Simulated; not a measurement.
**WS2: the effect of functional**

The system is WS2.

```xyz
3
Lattice="1.5790 0.9116 6.1633 -1.5790 0.9116 6.1633 0.0000 -1.8233 6.1633" Properties=species:S:1:pos:R:3 pbc="T T T"
W     0.0000    0.0000    0.0000
S     0.0000    0.0000   10.7427
S     0.0000    0.0000   13.8730
```

Measurements of this composition are mostly on another form, of space group No. 194.

Alike in all runs:

- Program: an electronic-structure code
- Task: band structure
- Potentials or basis: all-electron LAPW, scalar-relativistic
- Cutoff: 265 eV (chosen from the basis error)
- Basis error allowed: 0.002 eV/atom
- k mesh: 10 × 10 × 10
- Occupations: fermi-dirac, width 0.05 eV
- Spin: no spin polarisation

| functional | gap on the mesh (eV) | pressure (GPa) | largest force (eV/Å) |
| --- | --- | --- | --- |
| PBEsol | ? | ? | ? |
| LDA | 0.99 | -3.6 | 0.58 |
| r2SCAN | 1.18 | 2.6 | 0.62 |

Task: What does the run with functional PBEsol give?

Result: gap on the mesh 1.02 eV; pressure -0.6 GPa; largest force 0.60 eV/Å.

Caveats: spin-orbit coupling is left out, which moves the levels of the heavy elements.

A k mesh can miss the band edges.

Wall-clock times with 3 atoms in the input: PBEsol band structure, 83 s; LDA band structure, 88 s; r2SCAN band structure, 98 s. They ran on 2 threads of Intel Xeon at 2.5 GHz (Skylake/Cascade Lake). Each time covers all that its run computed. The hosts were shared, so the times are rough. The program was a development build.
